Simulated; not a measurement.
## Strain response of Ga3Pt2

Level of theory: DFT r2SCAN, scalar-relativistic, plane waves, PAW. Run with 500 eV cutoff, 12×12×8 k-mesh, Gaussian smearing of 0.10 eV, no spin polarisation.

Reference structure (relaxed):

```yaml
crystal:
  lattice:
    - [4.23805, 0.00000, 0.00000]
    - [-2.11902, 3.67026, 0.00000]
    - [0.00000, 0.00000, 5.26009]
  atoms:
    - { symbol: Ga, position: [0.00000, 0.00000, 0.00000] }
    - { symbol: Ga, position: [0.33333, 0.66667, 0.64349] }
    - { symbol: Ga, position: [0.66667, 0.33333, 0.35651] }
    - { symbol: Pt, position: [0.33333, 0.66667, 0.16692] }
    - { symbol: Pt, position: [0.66667, 0.33333, 0.83308] }
```

Deformation: biaxial strain in the a-b plane, with the length and tilt of c and the atoms relaxed, all within the symmetry that the strain leaves. Energies are extrapolated to zero smearing. Stress is positive in compression, on the Cartesian axes of the cell above.

Spin–orbit coupling is left out, which can shift energies with elements as heavy as these.

```
strain (%)  ΔE (meV/atom) a (Å) b (Å) c (Å)  σxx (GPa)  σyy (GPa)  σzz (GPa)
      -1.5            3.7  4.174  4.174  5.357       2.71       2.71       0.00
      +0.0            0.0  4.238  4.238  5.260       0.02       0.02      -0.01
      +1.5              ?  4.302  4.302      ?          ?          ?          ?
      +3.0              ?  4.365  4.365      ?          ?          ?          ?
```

(1) Fill in the row at +1.5 %.

(2) Fill in the row at +3.0 %.

## Answers

(1) ΔE 3.1 meV/atom; c 5.172 Å; σxx -2.23 GPa; σyy -2.23 GPa; σzz 0.00 GPa.

(2) ΔE 13.9 meV/atom; c 5.111 Å; σxx -4.89 GPa; σyy -4.89 GPa; σzz -0.01 GPa.

Wall times with 5 atoms in the input, where recorded: r2SCAN single point, 64 s; r2SCAN cell relaxation (3 runs), 4.4 to 5.4 min each. They ran on one thread of Arm Neoverse V1. Launch command: `dft run input.yaml --threads 1 --pin off --max-ram 2560MiB --backend cpu --events-out ev --progress --plain --runs-dir out`. Each time covers all that its run computed. The hosts were shared, so the times are rough. The program was a development build.
